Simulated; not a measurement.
Crystal: TaSe2.

```
Ta Se
1.0
     3.50985    0.00000    0.00000
    -1.75492    3.03962    0.00000
     0.00000    0.00000    6.59960
Ta Se
1 2
Direct
  0.00000 0.00000 0.00000
  0.33333 0.66667 0.24661
  0.66667 0.33333 0.75339
```

The cell is a database's computed one.

Below is the output of the program for this cell. Logs are shortened: lines on timing, memory, paths and dates and some standing lists are left out, and cuts for length are marked.

```text
Warning: RAYON_NUM_THREADS=2 ignored (pool sized by the plan → 2); use --threads N
Engine: dft, x86_64-unknown-linux-gnu
Pseudopotentials: kind: paw
Pseudopotential: Ta, paw, valence charge 13, recommended cutoff 420 eV (normal), Ta.paw
Pseudopotential: Se, paw, valence charge 16, recommended cutoff 420 eV (normal), Se.paw
Functional definition: PBE
  parameter kappa = 0.804
  parameter beta = 0.06672455060314922
  exchange = pbe_x(kappa = kappa, mu = beta*pi^2/3)
  correlation = pbe_c(beta = beta)
Crystal: 3 atoms, lattice volume = 70.408 Å³
Basis set: ecut = 420 eV, 1349 PW (Γ), exchange–correlation on 48×48×90 points (8 copies of the dense FFT grid, shifted against one another)
Bands: 27, of which v1, the nominal top of the filled ones, is band 23 counted from 1 (22 counted from 0)
Symmetry: 12 space group operations
Space group: P-3m1 (ITA 164), of the structure as read, at distance tolerance 4.1e-5 Å
k-points: 43 of 324
Non-local potential: Ta, projectors of the file, l = 0: 3, l = 1: 2, l = 2: 2, l = 3: 1
Non-local potential: Se, projectors of the file, l = 0: 2, l = 1: 2, l = 2: 3, l = 3: 1
PAW form: soft (Blöchl's): semilocal exchange-correlation on the pseudo side does not see the compensation charge
PAW one-centre angular grid: Ta, 590 points (default); XC on 64 Gauss nodes
PAW one-centre angular grid: Se, 590 points (default); XC on 64 Gauss nodes
Initial density: superposition of atomic densities (neutral atoms: chi_scale 0, normalization atom), corrected by the library's trained network
Initial wavefunctions: pseudopotential atomic-orbital guess
Functional: x = pbe(κ = 0.804, μ = 0.2195149727645171), c = pbe(β = 0.06672455060314922)
SCF iter   1: F=—  HF=-20872.781090 eV  |F-HF|=—  |Δ(HF+E_count)|=         —  Δρ=2.22e-3  dr2=3.58e-3  ethr=1.77e-3  ⟨swp⟩=6.3  Hψ=4937  notcnv=0
preconditioner: auto → LDOS  [insulator: Δε(μ)=0.020 eV  Ē_g=8.246 eV  σ=0.016 eV  W_gap=0.61  n_scr=22 (ndim 8)  ℏωp=18.2 eV  f_vac=0.097  D(μ)=4.36/eV (n_scr^D=36)  ε∞_Penn≈5.9  β→1.0]
SCF iter   2: F=—  HF=-20872.781521 eV  |F-HF|=—  |Δ(HF+E_count)|=   4.31e-4  Δρ=7.34e-4  dr2=2.16e-4  ethr=7.95e-6  ⟨swp⟩=2.0  Hψ=2593  notcnv=0  defer=18
SCF iter   3: F=—  HF=-20872.781541 eV  |F-HF|=—  |Δ(HF+E_count)|=   1.95e-5  Δρ=2.17e-4  dr2=6.95e-5  ethr=4.80e-7  ⟨swp⟩=2.0  Hψ=2112  notcnv=0  defer=18
SCF iter   4: F=—  HF=-20872.781528 eV  |F-HF|=—  |Δ(HF+E_count)|=   1.32e-5  Δρ=1.06e-4  dr2=1.57e-5  ethr=1.55e-7  ⟨swp⟩=1.2  Hψ=1152  notcnv=0  defer=18
SCF iter   5: F=—  HF=-20872.781527 eV  |F-HF|=—  |Δ(HF+E_count)|=   9.58e-7  Δρ=4.04e-5  dr2=3.09e-6  ethr=3.48e-8  ⟨swp⟩=2.4  Hψ=2070  notcnv=0  defer=18
SCF iter   6: F=—  HF=-20872.781526 eV  |F-HF|=—  |Δ(HF+E_count)|=   8.63e-7  Δρ=1.04e-5  dr2=1.78e-7  ethr=6.86e-9  ⟨swp⟩=2.0  Hψ=2059  notcnv=0  defer=18
SCF iter   7: F=-20872.781526 eV  HF=-20872.781526 eV  |F-HF|=2.03e-9  |Δ(HF+E_count)|=   1.21e-8  Δρ=2.87e-6  dr2=6.75e-9  ethr=2.22e-10  ⟨swp⟩=5.5  Hψ=3877  notcnv=0
SCF 1 converged in 7 iterations: F = -20872.781526 eV  dr2 = 6.75e-9
  greatest PAW one-centre occupation: 1.000 electrons in one spin orbital (limit 2), on the Se atom at site 2 (counted from 0), in its partial waves of l = 2
SCF converged after 7 iterations
Free energy (F): -20872.781526 eV
Harris-Foulkes:  -20872.781526 eV  (|F-HF|=2.03e-9)
Internal energy: -20872.781005 eV  (E = F + TS)
E sigma→0 (E₀):  -20872.781265 eV
Entropy (-TS):   -0.000521 eV (-0.174 meV/atom)
Fermi energy:    10.709873 eV
--- Per-component energies (eV) ---
  E_band       = -919.560437
  E_kinetic    = 602.812718
  E_local      = -5997.624864  (includes V_loc(G=0)·N_el)
  E_nonlocal   = -1177.449400
  E_hartree    = 2864.183629
  E_xc         = -427.284835
  E_vxc        = -400.933119  (∫ρ·V_xc dr)
  E_paw        = -12218.930271  (= ΣΔE_a)
  E_vpaw       = 325.268464  (= ΣTr[D̂ρ^β])
  E_aug_tail   = -0.000995  (compensation charges beyond the density's cutoff)
  E_ewald      = -4518.486989
  E_smearing   = -0.000521  (= −TS)
  E_closure    = -0.000000  (closes the sum)
  Σ components = -20872.781526   (vs F -20872.781526, Δ=0.00e0)
--- Forces (eV/Å), atoms counted from 1 ---
  atom   1  Ta    -0.00000000    -0.00000000     0.00000000
  atom   2  Se     0.00000000     0.00000000     0.31039556
  atom   3  Se    -0.00000000    -0.00000000    -0.31039556
  max |Σ_I F_I| component: 3.47e-18 eV/Å
--- Stress (GPa, compression-positive) ---
        0.521685       0.000000       0.000000
       -0.000000       0.521685       0.000000
        0.000000       0.000000       2.677256
  P = ⅓ Tr σ = 1.2402 GPa (12.402 kbar)
--- Band table (eV; the first three rows and the last of 43) ---
  k-point 0: bands = ["-58.0986", "-37.0638", "-37.0638", "-37.0634", "-37.0634", "-37.0539", "-37.0539", "-37.0535", "-37.0535", "-37.0480", "-37.0476", "-24.5628", "-24.5628", "-24.5237", "-3.9360", "-2.5788", "4.3767", "7.4881", "7.4881", "9.4021", "10.5817", "10.5817", "10.6793", "10.8721", "10.8721", "14.5986", "14.5986"]
  k-point 1: bands = ["-58.0986", "-37.0639", "-37.0639", "-37.0634", "-37.0634", "-37.0538", "-37.0538", "-37.0535", "-37.0535", "-37.0479", "-37.0476", "-24.5628", "-24.5628", "-24.5237", "-3.8640", "-2.7012", "4.7303", "7.4975", "7.4975", "8.4008", "10.5355", "10.5355", "10.8673", "10.8673", "11.1897", "14.7087", "14.7087"]
  k-point 2: bands = ["-58.0986", "-37.0639", "-37.0639", "-37.0634", "-37.0634", "-37.0538", "-37.0538", "-37.0535", "-37.0535", "-37.0479", "-37.0477", "-24.5628", "-24.5628", "-24.5237", "-3.7757", "-2.8381", "5.2149", "7.5071", "7.5071", "7.5470", "10.4906", "10.4906", "10.8624", "10.8624", "11.4211", "14.8217", "14.8217"]
  k-point 42: bands = ["-58.0915", "-37.0636", "-37.0627", "-37.0627", "-37.0623", "-37.0540", "-37.0540", "-37.0536", "-37.0536", "-37.0467", "-37.0467", "-24.6835", "-24.6835", "-24.4816", "-2.1316", "-2.1316", "5.6386", "5.8192", "5.8192", "7.2515", "7.4876", "7.4876", "11.9757", "11.9786", "11.9786", "15.1765", "15.1765"]
```

Q: What input gives this log?

A: Single point with PBE, no spin polarisation. The files as run (others can give the same):

input.yaml
```yaml
crystal:
  lattice:
    - [3.5098476785, 0.0, 0.0]
    - [-1.7549238393, 3.039617253, 0.0]
    - [0.0, 0.0, 6.59959885]
  atoms:
    - { symbol: Ta, position: [0.0, 0.0, 0.0] }
    - { symbol: Se, position: [0.3333333333, 0.6666666667, 0.24660727] }
    - { symbol: Se, position: [0.6666666667, 0.3333333333, 0.75339273] }
hamiltonian:
  xc: pbe
  pseudopotentials: { kind: paw }
kpoints:
  mp_grid: { grid: [9, 9, 4] }
scf:
  occupations: { method: gaussian, width: 0.016 }
output:
  forces: true
  stress: true
  eigenvalues: true
```

Potentials or basis: built-in PAW.
Command:
```console
$ dft run input.yaml --threads 2 --pin off --max-ram 5632MiB --backend cpu --events-out ev --progress --plain --runs-dir out
```

Caveat: this functional lacks dispersion, which binds the layers, so the pressure and a relaxed spacing across them are unreliable.

Time and hardware: a run of the PBE single point behind this (3 atoms in its input) needed 2.8 s (wall time) on 2 threads of Intel Xeon at 2.7 GHz, with a peak memory of 0.41 GiB. The host was shared, so the time is rough. The program was a development build.
